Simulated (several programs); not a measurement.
Ba2ZnSb2 (from a published structure), relaxed with r2SCAN in the unnamed code, was computed with several methods. Space group Ibam (No. 72), orthorhombic; a = 7.244 Å, b = 14.248 Å, c = 7.013 Å in the conventional setting, 36.19 Å³ an atom. Ba has 2 Zn at 3.38 Å and 6 Sb at 3.57–3.64 Å; Zn has 4 Sb at 2.78 Å and 4 Ba at 3.38 Å; Sb has 2 Zn at 2.78 Å and 6 Ba at 3.57–3.64 Å. Computed at 0 K without zero-point motion; spin polarisation is off.

```
Ba Zn Sb
1.0
    -3.62187    7.12386    3.50629
     3.62187   -7.12386    3.50629
     3.62187    7.12386   -3.50629
Ba Zn Sb
4 2 4
Cartesian
  2.1420 5.1799 0.0000
  1.4799 1.9439 3.5063
  -2.1420 5.1799 3.5063
  5.7638 1.9439 0.0000
  3.6219 0.0000 1.7531
  0.0000 7.1239 1.7531
  2.1393 1.5681 0.0000
  1.4826 5.5558 3.5063
  1.4826 8.6919 0.0000
  2.1393 -1.5681 3.5063
```

Gaps and times are for a single point on this cell; volume and bulk modulus come from each method's own relaxation or energy curve at fixed shape, which is too stiff where a cell has free coordinates or axes. Times are rough, from shared hosts (Arm Neoverse V1; NVIDIA H100 80GB HBM3), and each method has its own mesh and cell size. A double dagger marks a value from a curve with shape and coordinates held. PM7 (MOPAC): levels, charges or heat of formation failed a check of plausibility, so no values are given. A star marks a curve whose lowest point is an end point. PM6 (MOPAC), PM7 (MOPAC) treat a cluster of cells at its zone centre, which samples few k points: where these miss a band edge, the gap comes out too large for that reason alone. Gaps from k meshes are read at a limited set of points (mesh, symmetry points, PBE's band edges), so each method's own least gap may be somewhat smaller. xTB and the PM methods were fitted mostly to molecules, and can miss a solid's gap by electronvolts. Minimal bases can be far off for gaps. Times of the plane-wave rungs are withheld (a dash), since they come from other jobs, hosts and meshes; the meshes of hybrids and Hartree-Fock don't converge their gaps to the digits shown. d marks a direct gap, i an indirect one (no mark: not told apart), a dash a value that wasn't computed or didn't pass its checks.

| method | kind | gap (eV) | own volume (Å³/atom) | bulk modulus (GPa) | atoms computed | processor time |
| --- | --- | --- | --- | --- | --- | --- |
| light PBE (260 eV, its own mesh) | light plane-wave | 0.37 i | – | – | 10 | 8.9 s |
| PBE+SOC | semilocal | 0.19 i | – | – | 10 | – |
| PM7 (MOPAC) | semi-empirical | – | – | – | cluster | – |
| PBE/SZV (CP2K) | small basis | 0.55 d | 40.38*‡ | – | 10 | – |
| PBE | semilocal | 0.38 i | 36.46 | 35‡ | 10 | – |
| PBE/DZVP (CP2K) | small basis | 0.42 i | 37.50‡ | 34‡ | 10 | – |
| PM6 (MOPAC) | semi-empirical | 2.55 | – | – | cluster | – |
| r2SCAN | semilocal | 0.61 i | 36.19 | 38‡ | 10 | – |
| PBE0 | hybrid | 1.40 i | – | – | 10 | – |
| HSE06 | hybrid | 0.82 i | – | – | 10 | – |

Question: How far from the measured values lie the methods that can be set against them?

Answer:
- Volume, measured 35.37 Å³ an atom: PBE +3.1 %, r2SCAN +2.3 %.
The calculations are for a static lattice; samples hold vibrations, temperature and, in optical gaps, excitons. A measured value is shown where most reports agree with it, and only for the quantities listed. Sources: 35.37 Å³ an atom (200 K; Crystallography Open Database).

Only the rows marked +SOC include spin-orbit coupling.
